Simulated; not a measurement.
Take a crystal in which Ca has been replaced by Sr on all its sites, with the cell rescaled by a rough guess (in some cases also distorted within its space group) and nothing relaxed:

```cif
data_structure
_symmetry_space_group_name_H-M 'P 1'
_symmetry_Int_Tables_number 1
_cell_length_a 4.0960
_cell_length_b 4.0960
_cell_length_c 4.0960
_cell_angle_alpha 122.080
_cell_angle_beta 122.080
_cell_angle_gamma 86.434
_cell_volume 46.97
loop_
_atom_site_label
_atom_site_type_symbol
_atom_site_fract_x
_atom_site_fract_y
_atom_site_fract_z
_atom_site_occupancy
Sr1 Sr 0.00000 0.00000 0.00000 1
C1 C 0.64570 0.64570 0.00000 1
C2 C 0.35430 0.35430 0.00000 1
```

Method: DFT PBE, scalar-relativistic, plane waves, PAW.

Plane waves to 420 eV, a k mesh through Γ of 16×16×16 on the computed 3-atom cell and Gaussian smearing (0.10 eV); no spin polarisation.

(1) What pressure does the cell carry?

(2) Is it a metal on this mesh?

(3) What is its energy against the elements in their standard states?

Results:

(1) The pressure is 9.8 GPa (positive in compression), so the cell would expand.

(2) Yes, a band crosses the Fermi level.

(3) +1.974 eV/atom at this unrelaxed geometry, with the elements in the same functional.

Cost: 3 timed runs behind this needed 2.5 to 17 s of wall time each, on one thread (processor not recorded). For example: PBE single point, 17 s. Launch command of the longest: `dft run input.yaml --threads 1 --pin off --max-ram 1331MiB --backend cpu --events-out ev --progress --plain --runs-dir out`. The program was a development build.
